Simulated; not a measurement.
## Rb₂AgI₃, one structure, two calculations

Cell: a computed structure from the Materials Project (it need not be an observed phase), taken as it stands.

Space group Pnma (No. 62); a = 10.3724, b = 4.9326, c = 20.1009 Å.

| site | Wyckoff | site symmetry | x | y | z |
| --- | --- | --- | --- | --- | --- |
| Rb1 | 4c | .m. | 0.4197 | 0.7500 | 0.2119 |
| Rb5 | 4c | .m. | 0.7442 | 0.7500 | 0.5422 |
| Ag | 4c | .m. | 0.8625 | 0.7500 | 0.8638 |
| I13 | 4c | .m. | 0.8144 | 0.7500 | 0.7234 |
| I17 | 4c | .m. | 0.6201 | 0.7500 | 0.9293 |
| I21 | 4c | .m. | 0.5050 | 0.7500 | 0.3973 |

One atom of each set is listed.

First run. The numbers come from a DFT calculation (PBE, plane waves and PAW, scalar-relativistic, 420 eV cutoff, Γ-centred 3×6×2 k-points, Fermi–Dirac smearing 0.02 eV).

| site | V_zz (10²¹ V/m²) | η |
| --- | --- | --- |
| Rb1 | -0.75 | 0.66 |
| Rb5 | -1.59 | 0.25 |
| Ag | -1.83 | 0.30 |
| I13 | 22.0 | 0.03 |
| I17 | 21.8 | 0.17 |
| I21 | 25.1 | 0.77 |

Second run. The same atoms and settings, except that the cutoff is 300 eV.

Problem. What does the second run give?

Solution. 

```json
{"site": "Rb1", "V_zz": "-0.75", "η": "0.68", "change of V_zz": "0.00"}
{"site": "Rb5", "V_zz": "-1.59", "η": "0.25", "change of V_zz": "0.00"}
{"site": "Ag", "V_zz": "-1.81", "η": "0.32", "change of V_zz": "+0.02"}
{"site": "I13", "V_zz": "22.0", "η": "0.03", "change of V_zz": "+0.01"}
{"site": "I17", "V_zz": "21.8", "η": "0.17", "change of V_zz": "0.00"}
{"site": "I21", "V_zz": "25.1", "η": "0.77", "change of V_zz": "0.00"}
```

No V_zz moves by more than 0.03. In per cent, |V_zz| changes by 0 on Rb, -1 on Ag, 0 on I (all sites that start above 0.5).

Without spin–orbit coupling the gradients at and beside I can be off by some per cent, at some sites by more.

Cost: of two timed runs behind this (inputs of 24 atoms), the shorter took 4.2 min of wall time and the longer 8 min, on one thread of Arm Neoverse V1. Launch command: `dft run input.yaml --threads 1 --pin off --max-ram 3072MiB --backend cpu --events-out ev --progress --plain --runs-dir out`. The hosts were shared, so the times are rough. The program was a development build.
